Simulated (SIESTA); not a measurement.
Mn3Si:

```
Mn Si
1.0
     0.00000    2.86100    2.86100
     2.86100    0.00000    2.86100
     2.86100    2.86100    0.00000
Mn Si
3 1
Direct
  0.75000 0.75000 0.75000
  0.25000 0.25000 0.25000
  0.50000 0.50000 0.50000
  0.00000 0.00000 0.00000
```

Base run:

| Item | Value |
| --- | --- |
| Program | SIESTA 5.4.2 |
| Functional | PBE |
| Potentials or basis | PseudoDojo 0.4 standard (PBE files) |
| Basis | DZP (energy shift 0.003 Ry; two zetas on semicore shells) |
| Grid cutoff | 800 Ry |
| Energy shift | 0.003 Ry |
| k mesh | 6 × 6 × 6 |
| Occupations | fermi-dirac, width 0.05 eV |
| Spin | collinear spin, ferromagnetic start |
| Starting moments | [4.0, 4.0, 4.0, 0.0] μB |
| Fixed moment | 9 μB |

Its results: pressure 20.8 GPa; site moments Mn +3.08, +3.12; Si -0.28 μB.

The run is repeated on the same cell with these changes: fixed moment from 9 μB to 15 μB. What comes out?

Pressure 97.6 GPa; site moments Mn +4.63, +4.88; Si +0.87 μB.

Caveats: the moment is held away from its start; short orbitals over semicore shells can move pressures by several GPa; the basis of atomic orbitals isn't converged, which shifts pressures, moduli and gaps; the total moment is fixed, so each spin has its own Fermi level; the pressure on the cell as given is tens of GPa (some runs).

Run times: of two timed runs behind this (PBE single point; inputs of 4 atoms), the shorter took 2.4 min of wall time and the longer 2.7 min, on one thread of Intel Xeon 6975P-C (Granite Rapids). Launch command of the longer: `siesta Mn3Si.fdf > Mn3Si.out 2>&1`. The hosts were shared with other jobs.
